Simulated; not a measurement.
CaSi2: the effect of exact exchange

Crystal: CaSi2.

```
CELL_PARAMETERS angstrom
3.85000 0.00000 0.00000
-1.92500 3.33420 0.00000
0.00000 0.00000 5.20000
ATOMIC_POSITIONS crystal
Ca 0.00000 0.00000 0.00000
Si 0.66667 0.33333 0.60000
Si 0.33333 0.66667 0.40000
```

Measurements of this composition are mostly on another form, of space group No. 166.

Alike in all runs:

```yaml
Program: an electronic-structure code
Task: single point
Functional: HSE06 form with a typed share of exact exchange
Potentials_or_basis: built-in PAW
Cutoff: "420 eV (not typed: the program's choice for these potentials)"
k_mesh: 4 × 4 × 3
Occupations: fermi-dirac, width 0.05 eV
Spin: no spin polarisation
```

```tsv
exact exchange	gap on the mesh (eV)	pressure (GPa)	largest force (eV/Å)
0.05	0.31	-0.9	0.84
0.1	0.39	-1.0	0.88
0.15	0.47	-1.2	0.91
0.2	0.56	-1.3	0.95
0.25	0.64	-1.4	0.99
0.3	0.73	-1.6	1.02
0.4	0.92	-1.8	1.10
0.5	?	?	?
```

What does the run with exact exchange 0.5 give?

gap on the mesh 1.12 eV; pressure -2.1 GPa; largest force 1.17 eV/Å.

Worked out: A straight line through the other rows of the gap on the mesh, of slope 1.74 eV per unit of exact exchange, extrapolates to 1.08 eV, against the run's 1.12. A straight line through the other rows of the pressure, of slope -2.63 GPa per unit of exact exchange, extrapolates to -2.1 GPa, against the run's -2.1. A straight line through the other rows of the largest force, of slope 0.737 eV/Å per unit of exact exchange, extrapolates to 1.17 eV/Å, against the run's 1.17.

Caveats: all runs use coarse meshes; odd divisions of the mesh miss points on the zone boundary, where band edges often lie, so the gap on the mesh can be too wide; the PAW data sets come from PBE, with cores solved anew for the run's functional, which leaves a small shift of forces and pressure; the thresholds are loose for stress; forces of over 1 eV/Å show positions far from the minimum, so gaps and moduli don't describe the material at rest (some runs).

A k mesh can miss the band edges.

Time and hardware: 8 timed runs behind this (inputs of 3 atoms) took 6.5 to 32 s of wall time each (median 16 s), on 2 threads of AMD EPYC 7571 or Arm Neoverse V2. Launch command: `dft run input.yaml --threads 2 --pin off --max-ram 5632MiB --backend cpu --events-out ev --progress --plain --runs-dir out`. The hosts were shared, so the times are rough. The program was a development build.
